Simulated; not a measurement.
Relaxed (001) slab cut from AlGaN$_{2}$ (space group P3m1 (No. 156)); the slab's formula is AlGaN2, its outer planes N (top) and Al (bottom):

```xyz
12
Lattice="3.1467 0.0000 0.0000 -1.5733 2.7251 0.0000 0.0000 0.0000 28.3911" Properties=species:S:1:pos:R:3 pbc="T T T"
Al    0.0000    0.0000    7.5944
N     1.5733    0.9084    8.0837
Ga    1.5733    0.9084   10.1471
N     0.0000    0.0000   10.7237
Al    0.0000    0.0000   12.6865
N     1.5733    0.9084   13.1685
Ga    1.5733    0.9084   15.2027
N     0.0000    0.0000   15.7735
Al    0.0000    0.0000   17.7466
N     1.5733    0.9084   18.1554
Ga    1.5733    0.9084   20.2441
N     0.0000    0.0000   20.5624
```

Theory: DFT PBEsol, scalar-relativistic, plane waves, PAW. Plane waves to 420 eV, a k mesh through Γ of 9×9×1 on the computed 12-atom cell and Gaussian smearing (0.05 eV); no spin polarisation. The cell repeats along c with a dipole correction in the vacuum.

The potential is the smooth part; its values at the atoms depend on the PAW datasets.

(1) How does the plane-averaged electrostatic potential energy of an electron run along c, counted from the Fermi level?

Spin polarisation was left out, and a magnetic state may lie lower.

Answers

(1) (z (Å), V (eV)): (2.66, 4.03), (2.96, 4.03), (3.25, 4.02), (3.55, 4.02), (3.84, 4.01), (4.14, 3.99), (4.44, 3.96), (4.73, 3.90), (5.03, 3.78), (5.32, 3.58), (5.62, 3.21), (5.91, 2.58), (6.21, 1.53), (6.51, -0.21), (6.80, -3.17), (7.10, -6.10), (7.39, -7.55), (7.69, -10.97), (7.99, -13.89), (8.28, -11.19), (8.58, -4.34), (8.87, -0.63), (9.17, -1.13), (9.46, -4.26), (9.76, -7.14), (10.06, -9.13), (10.35, -12.52), (10.65, -13.80), (10.94, -9.23), (11.24, -2.51), (11.53, 0.18), (11.83, -1.33), (12.13, -4.28), (12.42, -5.81), (12.72, -8.76), (13.01, -12.19), (13.31, -10.80), (13.60, -4.18), (13.90, 0.46), (14.20, 0.42), (14.49, -2.53), (14.79, -5.56), (15.08, -7.56), (15.38, -10.91), (15.67, -12.56), (15.97, -8.42), (16.27, -1.53), (16.56, 1.61), (16.86, 0.38), (17.15, -2.67), (17.45, -4.66), (17.74, -8.08), (18.04, -11.27), (18.34, -9.47), (18.63, -2.63), (18.93, 1.85), (19.22, 1.88), (19.52, -1.00), (19.81, -4.61), (20.11, -9.12), (20.41, -12.79), (20.70, -11.08), (21.00, -3.80), (21.29, 2.81), (21.59, 5.01), (21.88, 5.85), (22.18, 6.17), (22.48, 6.29), (22.77, 6.34), (23.07, 6.36), (23.36, 6.36), (23.66, 6.37), (23.96, 6.37), (24.25, 6.37), (24.55, 6.37), (24.84, 6.37), (25.14, 6.37), (25.43, 6.37)

The vacuum level lies 6.37 eV (top face) and 4.03 eV (bottom face) above the Fermi level.

Cost: 1 run of about 3.8 core-minutes, on AMD EPYC 7R43 (Zen 3) (shared hosts).